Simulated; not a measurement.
MoN2:

```xyz
6
Lattice="5.3647 -1.8690 0.0000 5.3647 1.8690 0.0000 -1.5858 0.0000 3.8732" Properties=species:S:1:pos:R:3 pbc="T T T"
Mo    6.1302    0.0000    1.1923
Mo    3.0134    0.0000    2.6809
N     4.9368    0.0000    3.2725
N     4.2068    0.0000    0.6007
N     8.0594    0.0000    2.1556
N     1.0842    0.0000    1.7177
```

The cell comes from a database or a generator and needn't be the stable form of this composition.

* Program: an electronic-structure code
* Task: relaxation of cell and atoms
* Functional: LDA
* Potentials or basis: built-in PAW
* Cutoff: 420 eV (not typed: the program's choice for these potentials)
* k mesh: 8 × 8 × 7
* Occupations: fermi-dirac, width 0.05 eV
* Spin: no spin polarisation

At the start: volume 12.95 Å³/atom.

Task: How do energy, volume and symmetry change on relaxing?

Result: It ends after 25 steps and the volume is 11.31 Å³/atom (-12.6 %); space group C2/m (No. 12, to 0.05 Å).

The path:
```csv
step,energy change (eV),largest force (eV/Å),volume (Å³)
1,0.0000,0.7254,77.67
2,-0.2605,0.6650,71.52
3,-0.2755,0.3302,71.85
4,-0.2906,0.2220,72.08
5,-0.3110,0.3563,71.93
6,-0.3226,0.0917,71.97
7,-0.3261,0.1141,72.08
8,-0.3346,0.0953,72.10
9,-0.3506,0.1255,72.08
10,-0.3828,0.4263,71.37
11,-0.4307,0.2584,70.11
12,-0.4606,0.4257,69.20
13,-0.5050,0.3284,68.56
14,-0.5284,0.2270,67.91
15,-0.5300,0.1180,67.79
16,-0.5348,0.0178,68.01
17,-0.5346,0.0132,68.08
18,-0.5346,0.0064,68.08
19,-0.5449,0.0101,68.08
20,-0.5485,0.0173,67.91
21,-0.5488,0.0075,67.89
22,-0.5488,0.0048,67.90
23,-0.5483,0.0049,67.90
24,-0.5484,0.0016,67.88
25,-0.5483,0.0016,67.88
```

Final structure:
```
Mo N
1.0
     5.30222   -1.74542    0.68345
     5.30222    1.74542    0.68345
    -1.07386    0.00000    3.52901
Mo N
2 4
Direct
  0.62732 0.62732 0.31210
  0.37268 0.37268 0.68790
  0.55982 0.55982 0.77617
  0.44018 0.44018 0.22383
  0.80345 0.80345 0.71301
  0.19655 0.19655 0.28699
```

Caveat: the plane-wave basis is chosen anew once the cell has moved, so the energies of steps on either side of that aren't comparable; the pressure holds a Pulay correction of +0.7 GPa for the finite cutoff; the PAW data sets come from PBE, with cores solved anew for the run's functional, which leaves a small shift of forces and pressure.

Cost: the LDA cell relaxation behind this (6 atoms in its input) took 4.9 min of wall time on 2 threads of Intel Xeon Platinum 8375C (Ice Lake), with a peak memory of 0.55 GiB. Launch command: `dft run input.yaml --threads 2 --pin off --max-ram 5632MiB --backend cpu --events-out ev --progress --plain --runs-dir out`. The host was shared with other jobs. The program was a development build.
